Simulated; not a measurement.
CuWO4:

```
W Cu O
1.0
     4.69640    0.00000    0.00000
     0.20748    4.86918    0.00000
     0.73154    0.13478    5.78104
W Cu O
2 2 8
Direct
  0.98340 0.26700 0.82550
  0.01660 0.73300 0.17450
  0.50380 0.23620 0.33790
  0.49620 0.76380 0.66210
  0.21550 0.05120 0.09640
  0.78450 0.94880 0.90360
  0.27070 0.09560 0.61410
  0.72930 0.90440 0.38590
  0.77570 0.43240 0.12310
  0.22430 0.56760 0.87690
  0.75190 0.41710 0.64440
  0.24810 0.58290 0.35560
```

- Program: an electronic-structure code
- Task: relaxation of cell and atoms
- Functional: r2SCAN
- Potentials or basis: built-in PAW
- Cutoff: 500 eV (not typed: the program's choice for these potentials)
- k mesh: 6 × 6 × 5
- Occupations: fermi-dirac, width 0.05 eV
- Spin: no spin polarisation

At the start: volume 11.02 Å³/atom.

Problem. Where does the relaxation end?

Solution. It ends after 10 steps and the volume is 11.14 Å³/atom (+1.1 %); space group P-1 (No. 2, to 0.05 Å).

Step by step:
```
step  energy change (eV)  largest force (eV/Å)  volume (Å³)
   1              0.0000                3.1149       132.20
   2             -0.2398                0.9019       131.85
   3             -0.3308                0.5598       132.08
   4             -0.3366                0.4297       132.30
   5             -0.3661                0.1068       133.16
   6             -0.3685                0.0634       133.43
   7             -0.3690                0.0590       133.67
   8             -0.3692                0.0226       133.65
   9             -0.3693                0.0081       133.63
  10             -0.3703                0.0082       133.63
```

Final structure:
```yaml
crystal:
  lattice:
    - [4.70799, 0.03825, 0.04447]
    - [0.24765, 4.87160, 0.03245]
    - [0.78919, 0.17695, 5.83720]
  atoms:
    - { symbol: W, position: [0.97991, 0.25410, 0.82752] }
    - { symbol: W, position: [0.02009, 0.74590, 0.17248] }
    - { symbol: Cu, position: [0.50565, 0.25267, 0.34154] }
    - { symbol: Cu, position: [0.49435, 0.74733, 0.65846] }
    - { symbol: O, position: [0.21709, 0.05047, 0.08761] }
    - { symbol: O, position: [0.78291, 0.94953, 0.91239] }
    - { symbol: O, position: [0.26994, 0.09480, 0.61920] }
    - { symbol: O, position: [0.73006, 0.90520, 0.38080] }
    - { symbol: O, position: [0.78638, 0.42977, 0.12039] }
    - { symbol: O, position: [0.21362, 0.57023, 0.87961] }
    - { symbol: O, position: [0.75176, 0.42923, 0.64741] }
    - { symbol: O, position: [0.24824, 0.57077, 0.35259] }
```

Caveat: the plane-wave basis is chosen anew once the cell has moved, so the energies of steps on either side of that aren't comparable; the run has no spin polarisation; the PAW data sets come from PBE, with cores solved anew for the run's functional, which leaves a small shift of forces and pressure.

Cost: the r2SCAN cell relaxation behind this (12 atoms in its input) needed 8.5 min of wall time on 4 threads of Intel Xeon at 2.5 GHz (Skylake/Cascade Lake), with a peak memory of 1.3 GiB. Launch command: `dft run input.yaml --threads 4 --pin off --max-ram 11264MiB --backend cpu --events-out ev --progress --plain --runs-dir out`. The host was shared, and the program was a development build.
